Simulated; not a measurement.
**Gd₂CCl**

Method: PBE, scalar-relativistic; collinear spin; PAW, 420 eV, Γ-centred 10×10×10 mesh, 0.05 eV Gaussian smearing. The datasets are the program's generated set soft_2.

```
CELL_PARAMETERS angstrom
1.84842 1.06719 6.87606
-1.84842 1.06719 6.87606
0.00000 -2.13438 6.87606
ATOMIC_POSITIONS crystal
C 0.50000 0.50000 0.50000
Cl 0.00000 0.00000 0.00000
Gd 0.77012 0.77012 0.77012
Gd 0.22988 0.22988 0.22988
```

The chain of runs began from a structure of the Materials Project database, expanded in volume; all values here are this work's own. Such entries can be computed or ordered models and not known phases.

The geometry is fixed. Moments are started on Gd in several ways. Signs follow the order of those atoms. q is the propagation vector of an order in a doubled cell, in units of this cell's reciprocal vectors; doubled cells take an equivalent mesh or are counted from a ferromagnetic run in the same cell, unless said otherwise. Energies count from the first row, the state in which the cell was relaxed.

The starts:
- ferromagnetic
- no spin polarisation
- antiferromagnetic in the cell, signs +-
- antiparallel, q = (0, 0, 1/2), signs ++--
- antiparallel, q = (0, 1/2, 1/2), signs ++--
- antiparallel, q = (1/2, 1/2, 1/2), signs ++--

(1) Which start ends lowest?

Answer:

(1) Lowest: antiparallel, q = (0, 0, 1/2), signs ++--, though «ferromagnetic» and «antiparallel, q = (0, 1/2, 1/2), signs ++--» and «antiparallel, q = (1/2, 1/2, 1/2), signs ++--» lie within 1.0 meV/atom, too near to part.

```csv
start,largest typed moment (μB),ΔE (meV/atom),gap on the mesh (eV),P (GPa),final spin moments (μB)
ferromagnetic,7.00,0.0,metal,0.0,C -0.11; Gd 6.91
no spin polarisation,0.00,3762.5,metal,-0.1,none
"antiferromagnetic in the cell, signs +-",7.00,4.7,metal,0.0,"Gd 6.86, -6.86"
"antiparallel, q = (0, 0, 1/2), signs ++--",7.00,-0.9,metal,0.0,"Gd 6.87, -6.87"
"antiparallel, q = (0, 1/2, 1/2), signs ++--",7.00,0.1,metal,0.0,"Gd 6.87, -6.87"
"antiparallel, q = (1/2, 1/2, 1/2), signs ++--",7.00,0.2,metal,0.0,"C 0.11, -0.11; Gd 6.92, -6.92"
```

The program warned that a state may lie lower still than the lowest row, perhaps of another order.

The program noted a lower state or an instability beside: antiferromagnetic in the cell, signs +-. The lower rows of the table may be what it saw.

The atoms aren't at rest in: antiferromagnetic in the cell, signs +- (forces up to 0.13 eV/Å); antiparallel, q = (0, 0, 1/2), signs ++-- (forces up to 0.11 eV/Å); antiparallel, q = (0, 1/2, 1/2), signs ++-- (forces up to 0.09 eV/Å), so relaxing would lower these rows.

The row without spin polarisation prices the pairing of the open shell's electrons, not a magnetic ordering energy.

Only orders that fit these small cells were tried, so the real crystal's order may be another.

Without a U the 4f levels of Gd lie too near the Fermi level, so their share of the states there, and what hangs on it, is overstated. Scalar-relativistic only: spin–orbit splittings of the heavy atoms' levels are missing. Site moments are of spin, integrated over atomic spheres.

The state of the open shells isn't shown to be the lowest.

Cost: 8 of the runs behind this (inputs of 4 to 8 atoms) took 42 s to 3.6 min of wall time each (median 1.9 min), on 2 threads of Arm Neoverse V2. Of these: PBE single point (6 runs, 4 to 8 atoms), 42 s to 3.6 min each; PBE cell relaxation (4 atoms), 2.1 min. Launch command: `dft run input.yaml --threads 2 --pin off --max-ram 2662MiB --backend cpu --events-out ev --progress --plain --runs-dir out`. Each time covers all that its run computed. The hosts were shared, and the program was a development build.
